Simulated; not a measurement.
The system is SnPt.

```
Pt Sn
1.0
     4.10140    0.00000    0.00000
    -2.05070    3.55192    0.00000
     0.00000    0.00000    5.44050
Pt Sn
2 2
Direct
  0.00000 0.00000 0.50000
  0.00000 0.00000 0.00000
  0.66667 0.33333 0.75000
  0.33333 0.66667 0.25000
```

```yaml
Program: an electronic-structure code
Task: relaxation of cell and atoms
Functional: RPBE
Potentials_or_basis: built-in PAW
Cutoff: "420 eV (not typed: the program's choice for these potentials)"
k_mesh: 8 × 8 × 5
Occupations: fermi-dirac, width 0.05 eV
Spin: no spin polarisation
```

At the start: volume 19.81 Å³/atom.

**Question.** How do energy, volume and symmetry change on relaxing?

**Answer.** It ends after 6 steps and the volume is 21.33 Å³/atom (+7.6 %); space group P6_3/mmc (No. 194, to 0.05 Å).

Step by step:
```tsv
step	energy change (eV)	largest force (eV/Å)	volume (Å³)
1	0.0000	0.0000	79.26
2	-0.0464	0.0000	91.11
3	-0.1747	0.0000	86.22
4	-0.1788	0.0000	85.32
5	-0.1788	0.0000	85.31
6	-0.1822	0.0000	85.31
```

Final structure:
```
Pt Sn
1.0
     4.21441    0.00000    0.00000
    -2.10720    3.64979    0.00000
     0.00000    0.00000    5.54613
Pt Sn
2 2
Direct
  0.00000 0.00000 0.50000
  0.00000 0.00000 0.00000
  0.66667 0.33333 0.75000
  0.33333 0.66667 0.25000
```

Caveat: the plane-wave basis is chosen anew once the cell has moved, so the energies of steps on either side of that aren't comparable; the PAW data sets come from PBE, with cores solved anew for the run's functional, which leaves a small shift of forces and pressure.

Run time: a run of the RPBE cell relaxation behind this (4 atoms in its input) needed 20 s on one thread of Intel Xeon at 2.3 GHz, with a peak memory of 0.44 GiB. Command: `dft run input.yaml --threads 1 --pin off --max-ram 3584MiB --backend cpu --events-out ev --progress --plain --runs-dir out`. The host was shared, so the time is rough. The program was a development build.
